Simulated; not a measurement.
## Ti₅Si₃ under uniaxial strain: field gradients at the nuclei

Cell: a structure deposited in the COD, ions relaxed with PBE at fixed cell.

```
CELL_PARAMETERS angstrom
7.46500 0.00000 0.00000
-3.73250 6.46488 0.00000
0.00000 0.00000 5.16200
ATOMIC_POSITIONS crystal
Ti 0.33333 0.66667 0.00000
Ti 0.66667 0.33333 0.50000
Ti 0.66667 0.33333 0.00000
Ti 0.33333 0.66667 0.50000
Ti 0.25071 0.00000 0.25000
Ti 0.25071 0.25071 0.75000
Ti 0.00000 0.25071 0.25000
Ti 0.74929 0.00000 0.75000
Ti 0.74929 0.74929 0.25000
Ti 0.00000 0.74929 0.75000
Si 0.60829 0.00000 0.25000
Si 0.60829 0.60829 0.75000
Si 0.00000 0.60829 0.25000
Si 0.39171 0.00000 0.75000
Si 0.39171 0.39171 0.25000
Si 0.00000 0.39171 0.75000
```

Atom numbers follow the list; atoms alike are taken as one site, whose name carries the number of the first.

All values are calculated (DFT, PBE, plane waves and PAW, scalar-relativistic, 420 eV cutoff, Γ-centred 6×6×7 k-points, Fermi–Dirac smearing 0.05 eV), not measured.

The cell is stretched along z (the third Cartesian axis of the run's cell), x and y held, and the ions relax again each time.

```
strain along z (%)  Ti1: V along z (10²¹ V/m²)  Ti5: V along z (10²¹ V/m²)  Si: V along z (10²¹ V/m²)
                -3                       -0.42                        0.41                       2.90
                -2                       -0.74                        0.78                       3.03
                -1                       -1.02                        1.14                       3.16
                 0                       -1.25                        1.50                       3.28
                +1                           ?                           ?                          ?
                +2                       -1.57                        2.20                       3.52
                +3                       -1.67                        2.54                       3.64
```

Task: Estimate the row at +1 % from the others.

Result: Ti1: -1.43; Ti5: 1.85; Si: 3.40. Worked for Ti1: a straight line through the other 6 rows has a slope of -0.204 × 10²¹ V/m² per per cent of strain and gives -1.35 at +1 %, against -1.43 from the run; over all rows the step per per cent runs from -0.32 at the compressed end to -0.10 at the stretched end, so the response isn't a straight line. Worked for Ti5: a straight line through the other 6 rows has a slope of 0.355 × 10²¹ V/m² per per cent of strain and gives 1.84 at +1 %, against 1.85 from the run, so the response is nearly linear here.

With no gap above 0.1 eV, as in a metal, the gradients converge slowly in k; expect changes of a tenth or more on a denser mesh.

Time and hardware: 7 timed runs behind this (inputs of 16 atoms) took 9.9 to 17 s of wall time each (median 12 s), on 4 threads of AMD EPYC 9R45 (Zen 5). Launch command: `dft run input.yaml --threads 4 --pin off --max-ram 8192MiB --backend cpu --events-out ev --progress --plain --runs-dir out`. The hosts were shared, so the times are rough. The program was a development build.
